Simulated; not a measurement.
# K: competing structures

Method: DFT PBEsol, scalar-relativistic, plane waves, PAW. Settings: cutoff 420 eV, Γ-centred meshes no coarser than 0.19 Å⁻¹ for metals and 0.3 Å⁻¹ for insulators (2π included), Gaussian smearing.

These are static lattice energies at zero pressure. Only the structures computed here compete, so a lower one can exist. For metals, differences of a few meV/atom aren't resolved. No run is spin-polarised.

| # | started from | space group | atoms | V (Å³/atom) | ΔE (meV/atom) | gap on mesh (eV) |
| --- | --- | --- | --- | --- | --- | --- |
| 1 | database cell | P6_3/mmc (No. 194) | 4 | 71.2 | 0 | 0.00 |
| 2 | database cell | Fm-3m (No. 225) | 1 | 71.2 | 0 | 0.00 |
| 3 | database cell | R-3m (No. 166) | 3 | 71.2 | 0 | 0.00 |
| 4 | database cell | P6_3/mmc (No. 194) | 2 | 71.2 | 0 | 0.00 |
| 5 | database cell | Im-3m (No. 229) | 1 | 71.8 | 1 | 0.00 |
| 6 | database cell | Immm (No. 71) | 1 | 71.1 | 2 | 0.00 |
| 7 | omega type | P6/mmm (No. 191) | 3 | 71.5 | 11 | 0.00 |
| 8 | database cell | Pm-3n (No. 223) | 8 | 71.2 | 14 | 0.00 |
| 9 | black phosphorus type, changed | Fmmm (No. 69) | 2 | 72.6 | 34 | 0.00 |
| 10 | simple hexagonal type | P6/mmm (No. 191) | 1 | 73.2 | 61 | 0.00 |
| 11 | beta-tin type | I4_1/amd (No. 141) | 2 | 73.0 | 68 | 0.00 |
| 12 | simple cubic type | Pm-3m (No. 221) | 1 | 75.6 | 108 | 0.00 |
| 13 | database cell | P4/mmm (No. 123) | 5 | 81.0 | 120 | 0.00 |
| 14 | alpha-boron type, changed | R-3m (No. 166) | 12 | 85.8 | 133 | 0.00 |
| 15 | diamond type | Fd-3m (No. 227) | 2 | 104.3 | 317 | 0.00 |

The first two are tied within the noise. The first: Space group P6_3/mmc (No. 194), hexagonal, a = 4.658 Å, c = 15.148 Å. K on Wyckoff site a (2 atoms of the primitive cell) has 12 K at 4.64–4.66 Å; around K on Wyckoff site d (2 atoms of the primitive cell) lie 12 K at 4.64–4.66 Å.

```cif
data_structure
_symmetry_space_group_name_H-M 'P6_3/mmc'
_symmetry_Int_Tables_number 194
_cell_length_a 4.6578
_cell_length_b 4.6578
_cell_length_c 15.1478
_cell_angle_alpha 90.000
_cell_angle_beta 90.000
_cell_angle_gamma 120.000
_cell_volume 284.60
loop_
_atom_site_label
_atom_site_type_symbol
_atom_site_symmetry_multiplicity
_atom_site_Wyckoff_symbol
_atom_site_fract_x
_atom_site_fract_y
_atom_site_fract_z
_atom_site_occupancy
K1 K 2 a 0.00000 0.00000 0.00000 1
K2 K 2 d 0.33333 0.66667 0.75000 1
```

The second: Space group Fm-3m (No. 225), cubic, a = 6.579 Å. K has 12 K at 4.65 Å.

Cost: 28 of the runs behind this (PBEsol cell relaxation) took 1.8 s to 16 min of wall time each (median 55 s), on 1 to 4 threads of various Arm Neoverse and Intel Xeon processors (where recorded). Some hosts were shared, and the program was a development build.
